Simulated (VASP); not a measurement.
# CuO (Tenorite) (C2/c) in VASP: further runs, part 2 of 2

VASP 6.6.1. Earlier steps stand in the parts before.

## Step 4: Equation of state, LDA, 9.89 Å³/atom (a relaxed cell with its volume scaled by 0.96)

The input, INCAR:

```
SYSTEM = CuO
PREC = Accurate
ENCUT = 520
EDIFF = 1E-7
ISMEAR = -1
SIGMA = 0.05
LREAL = .FALSE.
LASPH = .TRUE.
NELM = 100
ALGO = Fast
ISIF = 2
LWAVE = .FALSE.
LCHARG = .FALSE.
KPAR = 2
```

The input, KPOINTS:

```
regular mesh
0
G
  8 8 4
  0 0 0
```

The input, POSCAR:

```
CuO                                     
1.0
    2.0154741912     -1.9598791292      0.1516978900
    2.0154741912      1.9598791292      0.1516978900
   -0.3902146499      0.0000000000      4.9760881834
  Cu              O             
     2     2
Direct
     0.5000000000000000    0.0000000000000000    0.5000000000000000
     0.0000000000000000    0.5000000000000000    0.0000000000000000
     0.4991696001053313    0.5008303998946692    0.7500000000000000
     0.5008303998946692    0.4991696001053313    0.2500000000000000
```

Potentials or basis: VASP PAW LDA potentials, release 64 (Cu, O).

On the command line:

```
> cat potpaw_LDA.64/Cu/POTCAR potpaw_LDA.64/O/POTCAR > POTCAR
> mpirun -np 2 vasp_std > vasp.out
```

Run time: 44 s. Hardware: 2 MPI ranks of Intel Xeon Platinum 8259CL at 2.50GHz (Skylake/Cascade Lake), shared host; peak memory 0.17 GiB.

The run converged. Its results:

| Item | Value |
| --- | --- |
| Free energy | -23.2953 eV |
| Pressure | 8.9 GPa |
| Largest force | 0.005 eV/Å |
| Band gap on the k mesh | none (metal or under the smearing width) |

Caveat: the run has no spin polarisation; semilocal functionals often make such compounds metallic where correlation or magnetic order opens a gap, which also shifts bond lengths.

## Step 5: Equation of state, LDA, 10.09 Å³/atom (a relaxed cell with its volume scaled by 0.98)

INCAR is that of step 4.

KPOINTS is that of step 4.

POSCAR, as its differences from that of step 4:

```diff
@@ -2,5 +2,5 @@
 1.0
-    2.0154741912     -1.9598791292      0.1516978900
-    2.0154741912      1.9598791292      0.1516978900
-   -0.3902146499      0.0000000000      4.9760881834
+    2.0293744525     -1.9733959641      0.1527441154
+    2.0293744525      1.9733959641      0.1527441154
+   -0.3929058705      0.0000000000      5.0104071174
   Cu              O
```

On the command line:

```
> cat potpaw_LDA.64/Cu/POTCAR potpaw_LDA.64/O/POTCAR > POTCAR
> mpirun -np 2 vasp_std > vasp.out
```

It took 42 s on 2 MPI ranks of Intel Xeon Platinum 8259CL at 2.50GHz (Skylake/Cascade Lake), shared host; peak memory 0.16 GiB.

It converged, with:

```yaml
Free_energy: -23.3304 eV
Pressure: 4.3 GPa
Band_gap_on_the_k_mesh: none (metal or under the smearing width)
```

Caveat: the run has no spin polarisation; semilocal functionals often make such compounds metallic where correlation or magnetic order opens a gap, which also shifts bond lengths.

## Step 6: Equation of state, LDA, 10.30 Å³/atom

INCAR is that of step 5.

KPOINTS is that of step 5.

POSCAR, as its differences from that of step 5:

```diff
@@ -2,5 +2,5 @@
 1.0
-    2.0293744525     -1.9733959641      0.1527441154
-    2.0293744525      1.9733959641      0.1527441154
-   -0.3929058705      0.0000000000      5.0104071174
+    2.0430868580     -1.9867301251      0.1537762016
+    2.0430868580      1.9867301251      0.1537762016
+   -0.3955607204      0.0000000000      5.0442622465
   Cu              O
```

Potentials or basis: VASP PAW LDA potentials, release 64 (Cu, O).

On the command line:

```
> cat potpaw_LDA.64/Cu/POTCAR potpaw_LDA.64/O/POTCAR > POTCAR
> mpirun -np 2 vasp_std > vasp.out
```

Wall time 50 s (2 MPI ranks of Intel Xeon Platinum 8259CL at 2.50GHz (Skylake/Cascade Lake), shared host); peak memory 0.16 GiB.

It converged, with:

* Free energy: -23.3430 eV
* Pressure: 0.2 GPa
* Band gap on the k mesh: none (metal or under the smearing width)

Caveat: the run has no spin polarisation; semilocal functionals often make such compounds metallic where correlation or magnetic order opens a gap, which also shifts bond lengths.

## Step 7: Equation of state, LDA, 10.50 Å³/atom (a relaxed cell with its volume scaled by 1.02)

INCAR is that of step 6.

KPOINTS is that of step 6.

POSCAR, as its differences from that of step 6:

```diff
@@ -2,5 +2,5 @@
 1.0
-    2.0430868580     -1.9867301251      0.1537762016
-    2.0430868580      1.9867301251      0.1537762016
-   -0.3955607204      0.0000000000      5.0442622465
+    2.0566176289     -1.9998876617      0.1547946167
+    2.0566176289      1.9998876617      0.1547946167
+   -0.3981804042      0.0000000000      5.0776689303
   Cu              O
```

On the command line:

```
> cat potpaw_LDA.64/Cu/POTCAR potpaw_LDA.64/O/POTCAR > POTCAR
> mpirun -np 2 vasp_std > vasp.out
```

It took 51 s on 2 MPI ranks of Intel Xeon Platinum 8259CL at 2.50GHz (Skylake/Cascade Lake), shared host; peak memory 0.17 GiB.

It converged, with:

| Quantity | Value |
| --- | --- |
| Free energy | -23.3354 eV |
| Pressure | -3.5 GPa |
| Band gap on the k mesh | none (metal or under the smearing width) |

Caveat: the run has no spin polarisation; semilocal functionals often make such compounds metallic where correlation or magnetic order opens a gap, which also shifts bond lengths.

## Step 8: Equation of state, LDA, 10.71 Å³/atom (a relaxed cell with its volume scaled by 1.04)

INCAR is that of step 7.

KPOINTS is that of step 7.

POSCAR, as its differences from that of step 7:

```diff
@@ -2,5 +2,5 @@
 1.0
-    2.0566176289     -1.9998876617      0.1547946167
-    2.0566176289      1.9998876617      0.1547946167
-   -0.3981804042      0.0000000000      5.0776689303
+    2.0699726630     -2.0128743091      0.1557998047
+    2.0699726630      2.0128743091      0.1557998047
+   -0.4007660637      0.0000000000      5.1106417304
   Cu              O
```

On the command line:

```
> cat potpaw_LDA.64/Cu/POTCAR potpaw_LDA.64/O/POTCAR > POTCAR
> mpirun -np 2 vasp_std > vasp.out
```

Wall time 50 s (2 MPI ranks of Intel Xeon Platinum 8259CL at 2.50GHz (Skylake/Cascade Lake), shared host); peak memory 0.17 GiB.

The run converged. Its results:

```
Free energy            : -23.3100 eV
Pressure               : -6.8 GPa
Band gap on the k mesh : none (metal or under the smearing width)
```

Caveat: the run has no spin polarisation; semilocal functionals often make such compounds metallic where correlation or magnetic order opens a gap, which also shifts bond lengths.

## Step 9: Equation of state, LDA

This run uses another cell than the first one, of 10.30 Å³/atom, 1.016 times its volume.

Potentials or basis: VASP PAW LDA potentials, release 64 (Cu, O).

This step only gathers the single runs of the series.

What came out:

```
Equilibrium volume                        : 10.32 Å³/atom
Bulk modulus at fixed shape and positions : 193 GPa
Pressure derivative of the bulk modulus   : 4.7 (rough: it moves with the points fitted)
```

Energy against volume, from the lowest point:
```
volume (Å³/atom)  energy (meV/atom)
           9.886              11.91
          10.092               3.14
          10.298               0.00
          10.504               1.88
          10.710               8.24
```

Caveat: the cell was scaled at fixed shape and fractional positions, which overstates the stiffness of a crystal with free parameters, most of all of layers and chains; the run has no spin polarisation.

## Step 10: For comparison

An earlier run on the cell as given: functional PBE; potentials or basis VASP PAW PBE potentials, release 64 (Cu, O); cutoff 520 eV; k mesh 10 × 10 × 5; occupations fermi-dirac, width 0.05 eV; no spin polarisation.

* Pressure: 6.4 GPa
* Largest force: 0.219 eV/Å
* Band gap on the k mesh: none (metal or under the smearing width)
